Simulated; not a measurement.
Settings compared: CaCuO₂

Launch command:

```bash
dft run input.yaml --threads 1 --pin off --max-ram 2560MiB --backend cpu --events-out ev --progress --plain --runs-dir out
```

input.yaml:

```yaml
crystal:
  lattice:
    - [3.88423147, 0.0, 0.0]
    - [0.0, 3.88423147, 0.0]
    - [0.0, 0.0, 3.20047915]
  atoms:
    - { symbol: Ca, position: [0.5, 0.5, 0.5] }
    - { symbol: Cu, position: [0.0, 0.0, 0.0] }
    - { symbol: O, position: [0.0, 0.5, 0.0] }
    - { symbol: O, position: [0.5, 0.0, 0.0] }
  symmetry: { tolerance: 0.0003 }
kpoints:
  mp_grid: { grid: [5, 5, 6], shift: [0, 0, 0] }
magnetization:
  spin_polarized: false
scf:
  occupations: { method: gaussian, width: 0.2569 }
hamiltonian:
  pseudopotentials: { kind: paw }
  xc: r2scan
basis:
  ecutwfc: 500
output:
  forces: true
  stress: true
  eigenvalues: true
```

Origin of the cell: a database entry, scaled a little.

Output of this run (shortened):

```
SCF iter   1: F=—  HF=-9592.753087 eV  Δρ=1.63e-2  dr2=9.15e-2  dr2_τ=1.11e-1
SCF iter   2: F=—  HF=-9592.838839 eV  Δρ=7.82e-3  dr2=2.15e-2  dr2_τ=1.17e-3  defer=4
SCF iter   3: F=—  HF=-9592.835269 eV  Δρ=7.07e-3  dr2=1.33e-2  dr2_τ=7.64e-4  defer=4
SCF iter   4: F=—  HF=-9592.832953 eV  Δρ=2.20e-3  dr2=1.44e-3  dr2_τ=9.27e-5  defer=4
SCF iter   5: F=—  HF=-9592.832733 eV  Δρ=5.06e-4  dr2=7.84e-5  dr2_τ=6.55e-6  defer=4
SCF iter   6: F=—  HF=-9592.832733 eV  Δρ=1.32e-4  dr2=7.27e-6  dr2_τ=3.54e-7  defer=4
SCF iter   7: F=—  HF=-9592.832733 eV  Δρ=4.86e-5  dr2=6.46e-7  dr2_τ=1.76e-8  defer=4
SCF iter   8: F=-9592.832733 eV  HF=-9592.832733 eV  Δρ=7.46e-6  dr2=3.12e-8  dr2_τ=2.58e-9
SCF 1 converged in 8 iterations: F = -9592.832733 eV  dr2 = 3.12e-8
SCF converged after 8 iterations
Free energy (F): -9592.832733 eV
Harris-Foulkes:  -9592.832733 eV  (|F-HF|=3.80e-9)
Internal energy: -9592.815241 eV  (E = F + TS)
E sigma→0 (E₀):  -9592.823987 eV
Entropy (-TS):   -0.017492 eV (-4.373 meV/atom)
Fermi energy:    10.128040 eV
--- Per-component energies (eV) ---
  E_band       = -604.425774
  E_kinetic    = 927.548079
  E_local      = -6384.735533  (includes V_loc(G=0)·N_el)
  E_nonlocal   = 552.284443
  E_hartree    = 2708.492762
  E_xc         = -367.928888
  E_vxc        = -530.274117  (∫ρ·V_xc dr)
  E_paw        = -2858.681147  (= ΣΔE_a)
  E_vpaw       = -620.169489  (= ΣTr[D̂ρ^β])
  E_aug_tail   = 0.002208  (compensation charges beyond the density's cutoff)
  E_vtau       = 33.933894  (kinetic-family band-sum trace: ∫τ·v_τ [+ j·A + Jᵃ·Aᵃ] dr)
  E_ewald      = -4169.211509
  E_core_change = -0.585655  (= ΣΔE_core)
  E_smearing   = -0.017492  (= −TS)
  Σ components = -9592.832733   (vs F -9592.832733, Δ=0.00e0)
--- Forces (eV/Å), atoms counted from 1 ---
  atom   1  Ca     0.000000     0.000000     0.000000
  atom   2  Cu     0.000000     0.000000     0.000000
  atom   3  O      0.000000     0.000000     0.000000
  atom   4  O     -0.000000    -0.000000     0.000000
  max |Σ_I F_I| component: 0.0 eV/Å
--- Stress (GPa, compression-positive) ---
       -6.398666       0.000000       0.000000
        0.000000      -6.398666       0.000000
        0.000000       0.000000      -2.802003
  P = ⅓ Tr σ = -5.1998 GPa (-51.998 kbar)
```

The same input was run again with these changes:

1. `basis.ecutrho_ratio` default → 8; `scf.occupations.method` gaussian → cold; `scf.occupations.width` 0.2569 → 0.15
2. `scf.eigensolver.kind` default → davidson; `basis.precision` default → f64
3. `basis.ecutrho_ratio` default → 6; `scf.convergence.dr2_threshold` default → 1.0e-09
4. `hamiltonian.xc` r2scan → revpbe; `scf.occupations.width` 0.2569 → 0.15

```json
{"run": "base", "end": "converged", "SCF iterations": "8", "P (GPa)": "-5.20", "max force component (eV/Å)": "0.000", "moment (μB)": "–", "ΔE(σ→0) (meV/atom)": "0"}
{"run": "1", "end": "converged", "SCF iterations": "8", "P (GPa)": "-5.23", "max force component (eV/Å)": "0.000", "moment (μB)": "–", "ΔE(σ→0) (meV/atom)": "0.69"}
{"run": "2", "end": "converged", "SCF iterations": "9", "P (GPa)": "-5.20", "max force component (eV/Å)": "0.000", "moment (μB)": "–", "ΔE(σ→0) (meV/atom)": "0.00"}
{"run": "3", "end": "converged", "SCF iterations": "10", "P (GPa)": "-5.20", "max force component (eV/Å)": "0.000", "moment (μB)": "–", "ΔE(σ→0) (meV/atom)": "0.00"}
{"run": "4", "end": "converged", "SCF iterations": "7", "P (GPa)": "2.71", "max force component (eV/Å)": "0.000", "moment (μB)": "–", "ΔE(σ→0) (meV/atom)": "–"}
```

Energies are compared only where functional, datasets, charge and starting cell are the same.

Caveats of the base run: no moments, though an odd count or open d shells may carry them; the k mesh is coarse if the cell is a metal; wide smearing.

Run 4: forces of this functional can be a tenth off on datasets made under PBE.

Time of the base run: 3.5 s of wall time on 1 CPU thread(s) of a shared host, from the program's own first density.
